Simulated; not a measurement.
# Epitaxial strain in YP: moduli and critical thickness

Theory: DFT PBEsol, scalar-relativistic, plane waves, PAW. (420 eV cutoff, 10×10×8 k-mesh, Gaussian smearing of 0.10 eV, no spin polarisation)

Reference structure (relaxed):

```yaml
crystal:
  lattice:
    - [2.80167, 2.80167, 0.00000]
    - [-2.80167, 2.80167, 0.00000]
    - [0.00000, 0.00000, 5.60334]
  atoms:
    - { symbol: Y, position: [0.50000, 0.50000, 0.00000] }
    - { symbol: Y, position: [0.00000, 0.00000, 0.50000] }
    - { symbol: P, position: [0.00000, 0.00000, 0.00000] }
    - { symbol: P, position: [0.50000, 0.50000, 0.50000] }
```

The a-b plane is strained alike in both directions, as on a substrate, while c and the atoms relax within the symmetry that the strain leaves. Stress is positive in compression; energies are free energies at the smearing used, per atom. In a metal the modulus and the response of c depend on the k mesh and the smearing, and in simple metals such as Al they can be off by tens of per cent.

```
strain (%) c (Å)  σ in plane (GPa)  ΔE (meV/atom)
      -6.0  5.6873             20.70         147.48
      -4.0  5.6588             12.27          61.25
      -2.0  5.6305              5.46          14.39
      +0.0  5.6033              0.03           0.00
      +2.0  5.5753             -4.24          12.13
      +4.0  5.5491             -7.54          45.63
      +6.0  5.5240            -10.04          96.07
```

Get the biaxial modulus twice, from the stresses and from the energies of the innermost pair.

From stress: M = −Δσ/Δε = (5.46 − (-4.24)) / 0.040 = 243 GPa. Two in-plane directions each store σε/2, so the energy density is Mε²: M = (mean ΔE)/(V ε²) = 13.26 meV / (21.991 Å³ × 0.020²) × 0.16022 GPa Å³/meV = 241 GPa. The two agree.

How well does Mε², with M from the stresses, predict the outermost points?

119.9 meV predicted against 147.5 computed at -6.0 %; 119.9 meV predicted against 96.1 computed at +6.0 %. Compression costs more than stretching, the usual sign of bonds that stiffen as they shorten.

How does c respond, and up to what thickness can a film with 1 % or 2 % misfit stay coherent on a thick substrate?

c answers with ε_c = −0.25 ε. In an isotropic solid that ratio is 2ν/(1 − ν), so ν = r/(2 + r) = 0.11. A film of thickness h stores Mε²h per area, 24.3 mJ/m² per nm at 1 %. The Matthews–Blakeslee balance for pure edge misfit dislocations, h = b/(8πf(1 + ν)) × (ln(h/b) + 1), with b taken as the in-plane vector a = 3.96 Å, solved by iteration, gives 5.0 nm at f = 1 % and 1.8 nm at 2 %. This is an isotropic estimate in which the moduli cancel; the real Burgers vector, glide system, anisotropy and slow kinetics can shift it by a factor of a few, mostly upward.

Wall-clock times with 4 atoms in the input, where recorded: PBEsol single point, 11 s; PBEsol cell relaxation (6 runs), 59 to 91 s each. They ran on one thread (processor not recorded). Launch command: `dft run input.yaml --threads 1 --pin off --max-ram 1331MiB --backend cpu --events-out ev --progress --plain --runs-dir out`. Each time covers all that its run computed. The program was a development build.
